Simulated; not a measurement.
Crystal: AlCu3.

```
Cu Al
1.0
     3.63738    0.00000    0.00000
     0.00000    3.63738    0.00000
     0.00000    0.00000    3.63738
Cu Al
3 1
Direct
  0.00000 0.50000 0.50000
  0.50000 0.00000 0.50000
  0.50000 0.50000 0.00000
  0.00000 0.00000 0.00000
```

The cell comes from a database or a generator and needn't be the stable form of this composition.

Base run:

* Program: an electronic-structure code
* Functional: PBEsol
* Potentials or basis: all-electron LAPW, scalar-relativistic
* Cutoff: 269 eV
* Density cutoff: 1074 eV
* Basis error allowed: 0.002 eV/atom
* k mesh: 7 × 7 × 7
* Occupations: fermi-dirac, width 0.05 eV
* Spin: no spin polarisation

Its results: pressure -0.8 GPa.

Problem. After a change of settings the same cell gave: pressure -6.2 GPa. Which change was it?
A. functional from PBEsol to LDA
B. basis error allowed from 0.002 eV/atom to 0.001 eV/atom
C. functional from PBEsol to r2SCAN

Solution. A.

LDA binds more tightly than PBEsol, so the same cell stands under less pressure.

Not every run made on this cell is shown here.

Cost: 4 timed runs behind this (inputs of 4 atoms) needed 8.6 to 22 s of wall time each, on 2 threads of Arm Neoverse V2 or Intel Xeon Platinum 8259CL (Skylake/Cascade Lake). The hosts were shared, and the program was a development build.
